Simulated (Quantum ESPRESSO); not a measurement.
La3In under changes of volume

One of the cells (33.358 Å³/atom); the others are scaled copies at fixed shape and fractional positions:

```xyz
4
Lattice="5.1100 0.0000 0.0000 0.0000 5.1100 0.0000 0.0000 0.0000 5.1100" Properties=species:S:1:pos:R:3 pbc="T T T"
La    2.5550    2.5550    0.0000
La    2.5550    0.0000    2.5550
La    0.0000    2.5550    2.5550
In    0.0000    0.0000    0.0000
```

```yaml
Program: Quantum ESPRESSO 7.5
Functional: PW86PBE
Potentials_or_basis: PseudoDojo 0.4.1 SR PBE standard
Cutoff: 1497 eV
Density_cutoff: 5987 eV
k_mesh: 5 × 5 × 5
Occupations: fermi-dirac, width 0.05 eV
Spin: no spin polarisation
```

| volume (Å³/atom) | energy over the lowest point (meV/atom) | pressure (GPa) |
| --- | --- | --- |
| 31.357 | 38.63 | 4.2 |
| 32.024 | 23.16 | 3.2 |
| 32.691 | 11.93 | 2.2 |
| 33.358 | 4.56 | 1.3 |
| 34.025 | 0.69 | 0.5 |
| 34.693 | 0.00 | -0.2 |
| 35.360 | ? | ? |

**Question.** What does the run at 35.360 Å³/atom give?

**Answer.** Energy over the lowest point 2.21 meV/atom; pressure -0.9 GPa.

Worked out: A Birch-Murnaghan fit of order 3 (a polynomial in V^(-2/3)) to the other rows has its minimum at 34.51 Å³/atom with B0 = V·E''(V) = 37 GPa and B' = 3.9. It gives 2.21 meV/atom at 35.360 Å³/atom, against the run's 2.21, and -dE/dV = -0.9 GPa, against -0.9.

Energies are extrapolated to zero smearing.

Caveats: the potentials were made for another functional, which shifts forces and pressure.

Time and hardware: 7 timed runs behind this (PW86PBE single point; inputs of 4 atoms) took 1.9 to 3.3 min of wall time each (median 2.5 min), on one thread of Intel Xeon Platinum 8581C (Emerald Rapids). Launch command: `OMP_NUM_THREADS=1 pw.x -in pw.in > pw.out`. The hosts were shared with other jobs, which can slow a run.
